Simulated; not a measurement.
Rough cost of magnetic runs on MnRh (P4/mmm), 2 threads of Arm Neoverse V2, on a shared host.

```
Mn Rh
1.0
     2.77893    0.00000    0.00000
     0.00000    2.77893    0.00000
     0.00000    0.00000    3.56000
Mn Rh
1 1
Direct
  0.00000 0.00000 0.00000
  0.50000 0.50000 0.50000
```

```csv
run,"functional, mesh",k points solved,bands,iterations,wall time (s),peak memory (GiB)
PAW: spiral at 0.6 of the way from Γ to Z,"LDA, 10×10×8",105,40,20,35,0.48
LAPW: spiral at q = 0,"LDA, 10×10×8",105,52,17,190,0.98
PAW: spiral at 1 of the way from Γ to Z,"LDA, 10×10×8",105,40,19,32,0.48
PAW: spiral at q = 0,"LDA, 10×10×8",105,40,19,29,0.47
PAW: spiral at 0.8 of the way from Γ to Z,"LDA, 10×10×8",105,40,17,27,0.48
PAW: spiral at 0.4 of the way from Γ to Z,"LDA, 10×10×8",105,40,16,25,0.48
PAW: free moments from the typed start,"LDA, 10×10×8",105,22,15,4.9,0.37
PAW: exchange couplings and spin waves by the force theorem,"LDA, 10×10×8",105,22,14,66,0.64
LAPW: spiral at 0.4 of the way from Γ to Z,"LDA, 10×10×8",105,52,17,190,0.98
```

Task: Roughly how much dearer is an iteration by LAPW than by PAW among the runs with the first row's mesh and spin treatment (non-collinear)?

Result: About 7 times (medians of wall time over iterations; times from a shared host are rough).
